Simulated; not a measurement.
# ZrO2: F interstitial

These are results of DFT PBE, scalar-relativistic, plane waves, PAW, not measurements. Run with 420 eV cutoff, 2×2×2 k-mesh, Gaussian smearing of 0.01 eV, collinear spin.

Host crystal, relaxed:

```
Zr O
1.0
     3.62100    0.00000    0.00000
     0.00000    3.62100    0.00000
     0.00000    0.00000    5.28244
Zr O
2 4
Cartesian
  0.0000 0.0000 0.0000
  1.8105 1.8105 2.6412
  0.0000 1.8105 1.6227
  0.0000 1.8105 4.2639
  1.8105 0.0000 3.6597
  1.8105 0.0000 1.0185
```

Supercell of 24 atoms, rows in host cell vectors: 2 0 0; 0 2 0; -1 -1 1. Atoms relax at the host's cell from a start displaced at random by 0.06 Å near the defect, so other minima may exist. The cell is small, so energies carry finite-size errors of tenths of an eV. The host's Kohn–Sham gap is 4.03 eV. Atoms are taken from and returned to the elements' standard states.

Defect: F interstitial set at (0.000, 0.000, 0.500) of the host cell. In charge 0 some atom moved by up to 1.0 Å, so the relaxed defect can differ in kind from the start. Before relaxation its nearest neighbours are 4 O at 2.08 Å, 4 O at 2.43 Å.

```tsv
charge	E_f at the valence band top (eV)	moment (μB)	largest move (Å)	atoms near the site
0	-0.14	1.00	0.97	1 Zr at 2.22 Å, 1 Zr at 2.24 Å, 1 O at 2.30 Å, 1 Zr at 2.31 Å, 1 O at 2.42 Å, 1 O at 2.44 Å, 1 O at 2.50 Å, 1 O at 2.63 Å, 1 O at 2.66 Å, 1 O at 2.81 Å, 1 O at 2.83 Å
```

Cost: 5 of the runs behind this (inputs of 2 to 25 atoms) needed 1.1 s to 5.3 min of wall time each (median 11 s), on 1 to 4 threads of Intel Xeon 6975P-C (Granite Rapids) or Intel Xeon Platinum 8488C (Sapphire Rapids), where recorded. Some machines were shared with other jobs. The program was a development build.
